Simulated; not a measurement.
## NbRu: checking dH/dP = V

Level of theory: DFT PBEsol, scalar-relativistic, plane waves, PAW. Run with 420 eV cutoff, 14×14×12 k-mesh, Gaussian smearing of 0.10 eV, no spin polarisation.

The relaxed crystal:

```yaml
crystal:
  lattice:
    - [3.02548, 0.00000, 0.00000]
    - [0.00000, 3.02548, 0.00000]
    - [0.00000, 0.00000, 3.38216]
  atoms:
    - { symbol: Nb, position: [0.00000, 0.00000, 0.00000] }
    - { symbol: Ru, position: [0.50000, 0.50000, 0.50000] }
```

Cell and atoms were relaxed at each target pressure within the start's symmetry (P4/mmm), at zero temperature; other phases can be more stable under pressure. H = E + PV with P the target; E is the free energy at the smearing used, whose derivative the pressure is, per atom and counted from zero pressure. The mesh named is that at zero pressure; some other pressures ran on another.

```
P (GPa) V (Å³/atom) E − E0 (meV) H − H0 (meV)
      0       15.479           0.0           0.0
      3       15.303           1.6         288.2
      8       15.030          10.9         761.4
     15       14.686          35.5        1410.4
     30       14.059         122.5        2755.1
     60       13.102         385.7        5292.2
```

**Question.** Thermodynamics gives dH/dP = V along a relaxed path. Integrate V over P by the trapezoid rule and compare with the computed enthalpies.

**Answer.** With 1 eV/Å³ = 160.22 GPa, each step adds the mean volume times ΔP / 160.22:
| P (GPa) | ∫V dP (meV) | H − H0 (meV) | difference (meV) |
| --- | --- | --- | --- |
| 3 | 288.2 | 288.2 | 0.0 |
| 8 | 761.5 | 761.4 | 0.1 |
| 15 | 1410.7 | 1410.4 | 0.2 |
| 30 | 2756.3 | 2755.1 | 1.2 |
| 60 | 5299.2 | 5292.2 | 7.0 |

V(P) curves upward, so the trapezoid rule runs high; integrating a smooth curve through the same points (P as a polynomial of degree 4 in ln V) puts that excess at about 6.1 meV at 60 GPa, against the 7.0 meV found.

**Question.** At 60 GPa, how much of the enthalpy change is stored energy and how much is the PV term?

**Answer.** E rises by 386 meV/atom and PV is 60 × 13.102 / 160.22 = 4907 meV/atom, so PV makes 93 % of ΔH. So between rival structures at high pressure a small difference in volume can outweigh the difference in energy: 1 % of this volume is worth 49.1 meV/atom at this pressure.

**Question.** What bulk modulus do the lowest pressures give?

**Answer.** From the pressures that the runs reached, -2.99 GPa (15.666 Å³) and 2.99 GPa (15.303 Å³), B = −ΔP/Δln V = 5.98 / 0.0234 = 255 GPa, a mean over that range.

Run times: 7 of the runs behind this (inputs of 2 atoms) needed 31 to 45 s of wall time each (median 37 s), on one thread of Arm Neoverse V1 or Arm Neoverse V2. Of these: PBEsol cell relaxation, 37 s. Launch command of the longest: `dft run input.yaml --threads 1 --pin off --max-ram 2560MiB --backend cpu --events-out ev --progress --plain --runs-dir out`. The hosts were shared, so the times are rough. The program was a development build.
